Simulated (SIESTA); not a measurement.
The system is ThTe.

```
Th Te
1.0
     3.83800    0.00000    0.00000
     0.00000    3.83800    0.00000
     0.00000    0.00000    3.83800
Th Te
1 1
Cartesian
  1.9190 1.9190 1.9190
  0.0000 0.0000 0.0000
```

| Property | Result |
| --- | --- |
| Program | SIESTA 5.4.2 |
| Task | single point |
| Functional | PBE |
| Potentials or basis | PseudoDojo 0.4 standard with unnamed-code NC actinides (PBE files) |
| Basis | DZP (energy shift 0.003 Ry; two zetas on semicore shells) |
| Grid cutoff | 800 Ry |
| Energy shift | 0.003 Ry |
| k mesh | 7 × 7 × 7 |
| Occupations | fermi-dirac, width 0.05 eV |
| Spin | no spin polarisation |

On this cell: pressure 7.3 GPa; largest force zero by symmetry; band gap on the k mesh none (metal or under the smearing width).

The same run follows on a disturbed copy (atoms moved at random, drawn with an rms of 0.05 Å):

```
CELL_PARAMETERS angstrom
3.83800 0.00000 0.00000
0.00000 3.83800 0.00000
0.00000 0.00000 3.83800
ATOMIC_POSITIONS crystal
Th 0.49367 0.50315 0.49717
Te 0.99287 0.00682 0.01221
```

**Question.** What changes?

**Answer.** The energy (extrapolated to zero smearing) moves by +6.1 meV/atom; pressure 7.4 GPa; largest force 0.416 eV/Å; band gap on the k mesh none (metal or under the smearing width).

Forces in eV/Å, atoms in the order of the input:
```
Th  -0.024  0.130  0.391
Te   0.022 -0.124 -0.396
```

Stress tensor (GPa, compression positive):
```
 7.44 -0.03 -0.02
-0.03  7.45  0.08
-0.02  0.08  7.36
```

Caveats: short orbitals over semicore shells can move pressures by several GPa; the valence orbitals were made in a potential fitted to the semicore shell under them, which widens gaps by tenths of an eV or more; spin-orbit coupling is left out, which moves the levels of the heavy elements; the basis of atomic orbitals isn't converged, which shifts pressures, moduli and gaps.

Timing: of two timed runs behind this (PBE single point; inputs of 2 atoms), the shorter took 86 s of wall time and the longer 99 s, on one thread of Arm Neoverse V2. Launch command of the longer: `siesta ThTe.fdf > ThTe.out 2>&1`. The hosts were shared with other jobs.
